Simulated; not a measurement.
**SiC: from supercell energies to defect levels (Si interstitial)**

All numbers below come from DFT PBE, scalar-relativistic, plane waves, PAW. Settings: 420 eV cutoff, 2×2×2 k-mesh, shifted by half a step, Gaussian smearing of 0.01 eV, collinear spin in charge +1, +3 alone.

Host crystal, relaxed:

```xyz
4
Lattice="3.0919 0.0000 0.0000 -1.5460 2.6777 0.0000 0.0000 0.0000 5.0743" Properties=species:S:1:pos:R:3 pbc="T T T"
Si    0.0000    1.7851    2.5350
Si    1.5460    0.8926    5.0722
C     0.0000    1.7851    4.4421
C     1.5460    0.8926    1.9050
```

The Si interstitial was set at (0.000, 0.000, 0.167) of the host cell, in a supercell of 36 sites (378 Å³), relaxed at fixed cell in each charge q, from a start with the atoms near it displaced at random. In charges +2, +1, 0 some atom moved by up to 0.7 Å, so the relaxed defect can differ in kind from the start: near the site, 3 Si at 1.98 Å, 3 C at 2.08 Å, 3 C at 2.32 Å became 3 C at 1.86 Å, 3 Si at 2.29 Å, 3 Si at 2.34 Å (charge +2); 3 C at 1.87 Å, 3 Si at 2.30 Å, 3 Si at 2.32 Å (charge +1); 3 C at 1.90 Å, 3 Si at 2.24 Å, 3 Si at 2.35 Å (charge 0). The host's Kohn–Sham gap is 2.31 eV and its static dielectric constant 10.6 (mean). For each charge: the supercell's free energy over the neutral one with q electrons exchanged at the valence band top, F(q) − F(0) + qE_v; the image-charge term; and the term that aligns the potential far from the defect with the host's.

```tsv
q	F(q) − F(0) + qE_v (eV)	image charge (eV)	alignment (eV)
+3	-7.642	2.411	1.055
+2	-5.921	1.071	0.837
+1	-2.984	0.268	0.542
0	0.000	0.000	0.000
```

Add the terms and find the levels between neighbouring charges, ε(q/q′) = [A(q′) − A(q)]/(q − q′), with and without the two corrections.

A(q): -4.176 eV for +3, -4.013 eV for +2, -2.174 eV for +1, 0.000 eV for 0.
```csv
level,corrected (eV over E_v),uncorrected (eV)
(+3/+2),0.16,1.72
(+2/+1),1.84,2.94
(+1/0),2.17,2.98
```

As a check, a point charge in a simple cubic cell of this volume has q²αe²/(2εL) = 0.266 q² eV (e² = 14.40 eV Å, α = 2.837, L = 7.23 Å); the shape of the real cell and the anisotropy of ε can change it somewhat. The term grows as q², so it pushes donor levels down and acceptor levels up. The program doubts the alignment for q = +3, +2, so levels beside it are uncertain by about that term.

Which of these charges is lowest with the Fermi level at the valence band top, at mid-gap and at the conduction band bottom?

The line A(q) + qE_F that lies lowest gives the charge: +3 at E_F = 0.00 eV, +2 at E_F = 1.15 eV, 0 at E_F = 2.31 eV. In charge +3 the cell has partly filled levels, from a carrier spread over the host's bands, a defect level that the small cell broadens into a band, or a degenerate defect level, so the levels beside it are doubtful. Without the alignment that the program doubts, the level (+2/+1) would lie at 2.68 eV, outside the gap, so these runs don't decide whether the defect changes charge there. Charges beyond those computed could lie lower near the band edges.

The neutral defect forms at 10.11 eV with atoms taken from and returned to the elements. What are the formation energies at those three Fermi levels, and what share of sites would hold the defect at 1200 K with E_F at mid-gap, if the host still stood at that temperature?

E_f = E_f(0) + A(q) + qE_F = 5.94, 8.41, 10.11 eV. In the dilute limit the share is exp(−E_f/k_BT) = exp(−8.408/0.1034) = 4.9×10⁻³⁶, leaving out degeneracy and vibrational entropy. This is the Si-rich limit; a poorer supply of Si, or a competing compound of it, raises E_f. The small cell and the narrow Kohn–Sham gap leave errors of tenths of an eV or more, which change the share by orders of magnitude.

Among the charges computed, the silicon interstitial acts as a donor, with +2 lowest at mid-gap. Silicon brings four valence electrons into a lattice whose bonds are already filled, so some of them probably occupy high-lying nonbonding or antibonding states, from which they are readily lost when the Fermi level is low. That electron transfer is why the formation energy falls from 10.11 eV at the conduction band bottom to 5.94 eV at the valence band top.

The cost remains large throughout. After relaxation the nearest carbon atoms lie at about the normal Si–C bond length, but silicon neighbours are also close. This suggests that strain in a stiff, dense lattice and Si–Si contacts in place of the stronger Si–C bonds both contribute. At mid-gap, thermal equilibrium would therefore supply practically no such interstitials, and an observable population would need a non-equilibrium source such as irradiation or implantation. Whether a split interstitial or another site lies lower in energy isn't shown.

Time and hardware: 7 of the runs behind this (inputs of 2 to 37 atoms) took 1.4 to 80 s of wall time each (median 40 s), on 1 to 4 threads of Arm Neoverse V1 or Intel Xeon Platinum 8259CL (Skylake/Cascade Lake), where recorded. For example: PBE single point (36 atoms), 4.4 s on 4 threads; PBE relaxation (4 runs, 37 atoms), 40 to 80 s each on 4 threads. Launch command of the longest: `dft run input.yaml --threads 4 --pin off --max-ram 10240MiB --backend cpu --events-out ev --progress --plain --runs-dir out`. The times give a sense of scale, and aren't a controlled comparison. Some machines were shared, and the program was a development build.
